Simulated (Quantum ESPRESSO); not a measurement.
SrNbO3 under changes of volume

One of the cells (13.481 Å³/atom); the others are scaled copies at fixed shape and fractional positions:

```
CELL_PARAMETERS angstrom
4.06969 0.00000 0.00000
0.00000 4.06969 0.00000
0.00000 0.00000 4.06969
ATOMIC_POSITIONS crystal
Nb 0.00000 0.00000 0.00000
Sr 0.50000 0.50000 0.50000
O 0.50000 0.00000 0.00000
O 0.00000 0.00000 0.50000
O 0.00000 0.50000 0.00000
```

The cell comes from a database or a generator and needn't be the stable form of this composition.

```yaml
Program: Quantum ESPRESSO 7.5
Functional: LDA
Potentials_or_basis: GBRV 1.5 LDA
Cutoff: 612 eV
Density_cutoff: 4898 eV
k_mesh: 7 × 7 × 7
Occupations: fermi-dirac, width 0.05 eV
Spin: no spin polarisation
```

| volume (Å³/atom) | energy over the lowest point (meV/atom) | pressure (GPa) |
| --- | --- | --- |
| 12.672 | 0.00 | -0.1 |
| 12.942 | 3.40 | -4.2 |
| 13.211 | ? | ? |
| 13.481 | 28.95 | -11.1 |
| 13.750 | 49.79 | -14.0 |
| 14.020 | 75.22 | -16.6 |
| 14.290 | 104.72 | -18.8 |

Question: What does the run at 13.211 Å³/atom give?

Answer: Energy over the lowest point 13.26 meV/atom; pressure -7.9 GPa.

Worked out: A Birch-Murnaghan fit of order 3 (a polynomial in V^(-2/3)) to the other rows has its minimum at 12.68 Å³/atom with B0 = V·E''(V) = 205 GPa and B' = 4.6. It gives 13.26 meV/atom at 13.211 Å³/atom, against the run's 13.26, and -dE/dV = -7.7 GPa, against -7.9.

Energies are extrapolated to zero smearing.

Caveats: an odd number of electrons without spin polarisation forces a metal; a magnetic or distorted state may lie lower.

Cost: 7 timed runs behind this (LDA single point; inputs of 5 atoms) needed 18 to 20 s of wall time each (median 19 s), on 2 MPI ranks of Arm Neoverse V2. Launch command: `OMP_NUM_THREADS=1 mpirun -n 2 pw.x -nk 2 -in pw.in > pw.out`. The hosts were shared, so the times are rough.
